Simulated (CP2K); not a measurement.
MnPd under changes of volume

One of the cells (15.042 Å³/atom); the others are scaled copies at fixed shape and fractional positions:

```
Pd Mn
1.0
     3.11013    0.00000    0.00000
     0.00000    3.11013    0.00000
     0.00000    0.00000    3.11013
Pd Mn
1 1
Direct
  0.50000 0.50000 0.50000
  0.00000 0.00000 0.00000
```

The cell comes from a database or a generator and needn't be the stable form of this composition.

| Property | Result |
| --- | --- |
| Program | CP2K 2026.2 |
| Functional | PBEsol |
| Potentials or basis | GTH_POTENTIALS Pd GTH-PBE-q18, Mn GTH-PBE-q15; TZVP-MOLOPT-SR-GTH basis |
| Density cutoff | 6803 eV |
| k mesh | 9 × 9 × 9 |
| Occupations | fermi-dirac, width 0.01 eV |
| Spin | collinear spin, ferromagnetic start |
| Starting moments | [0.0, 4.0] μB |

```tsv
volume (Å³/atom)	energy over the lowest point (meV/atom)	pressure (GPa)	moment (μB per cell)
14.139	4.40	4.3	4.30
14.440	0.00	0.8	4.34
14.741	?	?	?
15.042	6.65	-4.4	4.49
15.343	16.99	-6.7	4.51
15.644	31.76	-8.9	4.52
15.944	50.08	-10.5	4.58
```

What does the run at 14.741 Å³/atom give?

Energy over the lowest point 0.69 meV/atom; pressure -1.8 GPa; moment 4.44 μB per cell.

Worked out: A Birch-Murnaghan fit of order 3 (a polynomial in V^(-2/3)) to the other rows has its minimum at 14.54 Å³/atom with B0 = V·E''(V) = 134 GPa (rough, since the energies scatter). It gives 0.85 meV/atom at 14.741 Å³/atom, against the run's 0.69, and -dE/dV = -1.8 GPa, against -1.8. A parabola through the other rows of the moment, of slope 0.18 μB per Å³/atom there, gives 4.42 μB, against the run's 4.44.

Energies are extrapolated to zero smearing.

Caveats: the potentials were made for another functional, which shifts forces and pressure; the basis of atomic orbitals isn't converged, which shifts pressures, moduli and gaps.

Run times: 7 timed runs behind this (PBEsol single point; inputs of 2 atoms) took 76 s to 4.6 min of wall time each (median 97 s), on one thread of Intel Xeon 6975P-C (Granite Rapids). Launch command: `OMP_NUM_THREADS=1 cp2k.psmp -i mnpd_eos.inp -o mnpd_eos.out`. The hosts were shared with other jobs.
